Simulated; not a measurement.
# SrCl2: the effect of functional

The system is SrCl2.

```
Sr Cl
1.0
     0.00000    3.51145    3.51145
     3.51145    0.00000    3.51145
     3.51145    3.51145    0.00000
Sr Cl
1 2
Direct
  0.00000 0.00000 0.00000
  0.75000 0.75000 0.75000
  0.25000 0.25000 0.25000
```

The cell isn't the ideal one: volume scaled by 1.02.

Alike in all runs:

* Program: an electronic-structure code
* Task: single point
* Potentials or basis: all-electron LAPW, scalar-relativistic
* Basis error allowed: 0.002 eV/atom
* k mesh: 7 × 7 × 7
* Occupations: fermi-dirac, width 0.05 eV
* Spin: no spin polarisation

| functional | cutoff | gap on the mesh (eV) | pressure (GPa) |
| --- | --- | --- | --- |
| LDA | 141 eV (chosen from the basis error) | 4.84 | -3.4 |
| PBEsol | 141 eV (chosen from the basis error) | ? | ? |
| r2SCAN | 142 eV (chosen from the basis error) | 5.93 | -0.5 |

Question: What does the run with functional PBEsol give?

Answer: gap on the mesh 5.10 eV; pressure -1.7 GPa.

Caveats: an odd mesh through Γ misses points on the zone boundary, where band edges often lie.

Wall time of the runs with 3 atoms in the input: LDA single point, 3.2 s; PBEsol single point, 3.5 s; r2SCAN single point, 4.9 s. They ran on 2 threads of Intel Xeon Platinum 8259CL (Skylake/Cascade Lake). The times give a sense of scale, and aren't a controlled comparison. The hosts were shared with other jobs. The program was a development build.
